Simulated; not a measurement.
LaF3 (P6_3/mmc) at 2 levels of theory

One geometry, relaxed with PBE; plane waves with PAW potentials, scalar-relativistic. No spin polarisation. Gaps are the least over mesh and band path; pressure is positive in compression.

```cif
data_structure
_symmetry_space_group_name_H-M 'P6_3/mmc'
_symmetry_Int_Tables_number 194
_cell_length_a 4.1985
_cell_length_b 4.1985
_cell_length_c 7.3848
_cell_angle_alpha 90.000
_cell_angle_beta 90.000
_cell_angle_gamma 120.000
_cell_volume 112.74
loop_
_atom_site_label
_atom_site_type_symbol
_atom_site_symmetry_multiplicity
_atom_site_Wyckoff_symbol
_atom_site_fract_x
_atom_site_fract_y
_atom_site_fract_z
_atom_site_occupancy
La1 La 2 c 0.33333 0.66667 0.25000 1
F1 F 2 b 0.00000 0.00000 0.25000 1
F2 F 4 f 0.33333 0.66667 0.57845 1
```

| level | cutoff (eV) | k mesh | gap (eV) | pressure (GPa) |
| --- | --- | --- | --- | --- |
| PBE | 420 | 6×6×4 | 5.81 | 0.0 |

Problem. What comes out on the same cell with r2SCAN?

Solution.
```tsv
level	cutoff (eV)	k mesh	gap (eV)	pressure (GPa)
r2SCAN	500	6×6×4	6.65	-2.8
```

Spin-orbit coupling matters for the bands of heavy elements and is left out.

It was relaxed from a cell as deposited in COD.

Wall time of the runs with 8 atoms in the input, where recorded: PBE cell relaxation, 8.6 s; PBE single point, 56 s; r2SCAN single point, 61 s. They ran on one thread of Intel Xeon 6975P-C (Granite Rapids). The times give a sense of scale, and aren't a controlled comparison. The hosts were shared, so the times are rough. The program was a development build.
